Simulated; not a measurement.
**Calculated ¹⁷O NMR of the central transition for Si2H2O5**

Cell: a Materials Project structure (computed, not necessarily an observed phase).

```cif
data_Si2H2O5
_symmetry_space_group_name_H-M 'Cc'
_symmetry_Int_Tables_number 9
_cell_length_a 17.0039
_cell_length_b 5.7232
_cell_length_c 5.2222
_cell_angle_alpha 90.000
_cell_angle_beta 104.622
_cell_angle_gamma 90.000
loop_
_atom_site_label
_atom_site_type_symbol
_atom_site_symmetry_multiplicity
_atom_site_Wyckoff_symbol
_atom_site_fract_x
_atom_site_fract_y
_atom_site_fract_z
Si1 Si 4 a 0.6579 0.8394 0.4744
Si2 Si 4 a 0.3432 0.1532 0.6276
H5 H 4 a 0.0865 0.0290 0.2722
H6 H 4 a 0.9233 0.9424 0.8236
O9 O 4 a 0.2482 0.2272 0.5275
O11 O 4 a 0.6444 0.9813 0.7272
O12 O 4 a 0.3623 0.0334 0.9182
O15 O 4 a 0.5905 0.6279 0.4292
O16 O 4 a 0.4033 0.3796 0.6434
```

One atom of each set is listed; the run and its k-mesh use a cell of 18 atoms with edges of 8.97, 8.97, 5.22 Å.

All values are calculated (DFT, r2SCAN, plane waves and PAW, scalar-relativistic, 500 eV cutoff, Γ-centred 5×5×5 k-points, Fermi–Dirac smearing 0.02 eV), not measured.

¹⁷O has I = 5/2 and Q = -25.58 mb (Pyykkö 2018); at 7.05 T its Larmor frequency is ν₀ = 40.7 MHz. Only the quadrupole interaction is simulated: positions count from each site's isotropic chemical shift, and shift anisotropy, dipolar and J coupling are left out.

(1) What does the ¹⁷O spectrum (static powder) show for each site?

## Answers

(1) 

```json
{"site": "O9", "first shell": "2 Si at 1.62 Å, angle 169°", "C_Q (MHz)": "-6.29", "η": "0.08", "P_Q (MHz)": "6.30", "δ_QIS (ppm)": "-144", "breadth (kHz)": "32.5"}
{"site": "O11", "first shell": "2 Si at 1.62 Å, angle 162°", "C_Q (MHz)": "-6.29", "η": "0.00", "P_Q (MHz)": "6.29", "δ_QIS (ppm)": "-143", "breadth (kHz)": "30.4"}
{"site": "O12", "first shell": "2 Si at 1.62 Å, angle 152°", "C_Q (MHz)": "-6.02", "η": "0.11", "P_Q (MHz)": "6.03", "δ_QIS (ppm)": "-132", "breadth (kHz)": "30.6"}
{"site": "O15", "first shell": "1 H at 0.98 Å, 1 Si at 1.64 Å, angle 116°; also 1 H at 2.02 Å", "C_Q (MHz)": "-7.45", "η": "0.73", "P_Q (MHz)": "8.09", "δ_QIS (ppm)": "-237", "breadth (kHz)": "71.0"}
{"site": "O16", "first shell": "1 H at 0.98 Å, 1 Si at 1.64 Å, angle 113°; also 1 H at 2.06 Å", "C_Q (MHz)": "-7.57", "η": "0.74", "P_Q (MHz)": "8.23", "δ_QIS (ppm)": "-245", "breadth (kHz)": "73.6"}
```

δ_QIS = −(ν_Q²/30ν₀²)[I(I+1) − 3/4](1 + η²/3) × 10⁶ ppm with ν_Q = 3|C_Q|/[2I(2I−1)]; it falls as 1/B₀² in ppm, and the breadth as 1/B₀ in kHz.

At O9 and O11 V_zz points along the line of its two bonds (within 2°) in each case. At O12 V_zz runs parallel to the line that joins its two neighbours (within 2°).

The largest force is 0.6 eV/Å, so the atoms aren't at the calculated equilibrium and relaxing them would move these values.

Cost: the run behind this (18 atoms in its input) took 2.4 min (wall time) on one thread of Arm Neoverse V2. Command: `dft run input.yaml --threads 1 --pin off --max-ram 2560MiB --backend cpu --events-out ev --progress --plain --runs-dir out`. The host was shared, so the time is rough. The program was a development build.
